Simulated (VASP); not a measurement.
AlAu, 2 atoms in the cell. The typed cell holds 2 atoms: a = 3.224 Å, b = 3.224 Å, c = 3.224 Å, α = 90.00°, β = 90.00°, γ = 90.00°. The cell comes from a database or a generator and needn't be the stable form of this composition. The cell isn't the ideal one: one atom moved.

* Program: VASP 6.6.1
* Task: single point
* Functional: PBEsol
* Potentials or basis: VASP PAW PBE potentials, release 64 (Al, Au)
* Cutoff: 520 eV
* k mesh: 12 × 12 × 12
* Occupations: gaussian, width 0.1 eV
* Spin: no spin polarisation
* Dipole correction: no
* Further INCAR settings: ALGO = Fast; EDIFF = 1e-06; NBANDS = 14

Potentials or basis: VASP PAW PBE potentials, release 64 (Al, Au).

Run with:

```console
$ cat potpaw_PBE.64/Al/POTCAR potpaw_PBE.64/Au/POTCAR > POTCAR
$ mpirun -np 1 vasp_std > vasp.out
```

Hardware: 1 thread of AMD EPYC 9R45 96-Core Processor (Zen 5) (shared host).

How long does it take, and how much memory?

Wall time 100 s on 1 thread of AMD EPYC 9R45 96-Core Processor (Zen 5), with other jobs on the host, peak memory 0.46 GiB. Counts: scf iterations 13, k points 868.
